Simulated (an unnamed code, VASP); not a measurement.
**AlAu2 in VASP and in the unnamed code**

```
Al Au
1.0
    -1.66423    1.66423    4.37174
     1.66423   -1.66423    4.37174
     1.66423    1.66423   -4.37174
Al Au
1 2
Direct
  0.00000 0.00000 0.00000
  0.65686 0.65686 0.00000
  0.34314 0.34314 0.00000
```

The cell comes from a database or a generator and needn't be the stable form of this composition.

Alike in both runs: functional PBEsol; k mesh 18 × 18 × 18; occupations gaussian, width 0.1 eV; no spin polarisation.

The unnamed code relaxed the structure, and its values are those at the end. VASP's run is a single point on that final structure, the one shown.

|  | VASP | unnamed code |
| --- | --- | --- |
| version | VASP 6.6.1 | unnamed code |
| potentials or method | VASP PAW PBE potentials, release 64 (Al, Au) | scalar-relativistic, plane waves, PAW |
| plane-wave cutoff (eV) | 520 | 420 |
| valence electrons in the cell | 25 | 41 |

The unnamed code gave:

```
gap on the k mesh at the Fermi level (eV) : none
pressure (GPa)                            : 0.0
```

Task: Which values does VASP return?

Result: gap on the k mesh at the Fermi level (eV): none; pressure (GPa): -0.3.

A gap of «none» marks a metal or a gap that the smearing closes. The two sets of potentials don't hold the same shells in valence.

Caveats: the PAW data sets were made with another functional, which shifts forces and pressure a little (VASP). Spin-orbit coupling is left out, which matters for the levels of Au.
